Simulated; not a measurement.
**NbP$_{2}$: do energies and stresses tell the same story?**

Computed with an electronic-structure code, DFT PBE, scalar-relativistic, plane waves, PAW.

Settings: cutoff 420 eV, Γ-centred mesh 12×12×6 on the computed 6-atom cell, Gaussian smearing of 0.10 eV; no spin polarisation.

Relaxed cell: C2/m, a = 8.891 Å, b = 3.283 Å, c = 7.567 Å, α = 90.00°, β = 118.97°, γ = 90.00°, 6 atoms in the primitive cell. Whether it is the stable form of this composition wasn't checked.

Energies at zero smearing and pressures from the stress tensor, at volumes with shape and atoms relaxed:
| V (Å³/atom) | E − E(first) (meV/atom) | P (GPa) |
| --- | --- | --- |
| 14.655 | 0.00 | 17.32 |
| 15.139 | -41.89 | 10.64 |
| 15.622 | -65.11 | 4.91 |
| 16.105 | -72.32 | 0.00 |
| 16.588 | -65.80 | -4.21 |
| 17.071 | -47.56 | -7.80 |

Task: Check P = −dE/dV between neighbouring volumes, and get the bulk modulus from the pressures alone.

Result: With 1 eV/Å³ = 160.2 GPa:
| middle V (Å³/atom) | −ΔE/ΔV (GPa) | mean P (GPa) |
| --- | --- | --- |
| 14.897 | 13.891 | 13.977 |
| 15.380 | 7.700 | 7.773 |
| 15.863 | 2.390 | 2.451 |
| 16.346 | -2.160 | -2.107 |
| 16.830 | -6.048 | -6.003 |

The two differ by 0.09 GPa at most. The mean of two end pressures misses the average over a step by about ΔV² P″/12, up to 0.08 GPa here; with that taken off 0.00 GPa remains. Around V = 16.105 Å³/atom, the two neighbours give B = −V ΔP/ΔV = 16.105 × 9.12 / 0.966 = 151.9 GPa, against B0 = 151.2 GPa from the Birch–Murnaghan fit of the energies.

2 further runs of this set didn't finish or converge.

Wall time of the runs with 6 atoms in the input, where recorded: PBE single point, 1.8 min on one thread of AMD EPYC 9R45 (Zen 5); PBE cell relaxation, 3.3 min on one thread of Intel Xeon Platinum 8375C (Ice Lake); PBE fixed-volume relaxation (5 runs), 3.3 to 4.9 min each on one thread of Intel Xeon at 2.7 GHz. The times give a sense of scale, and aren't a controlled comparison. The hosts were shared, so the times are rough. The program was a development build.
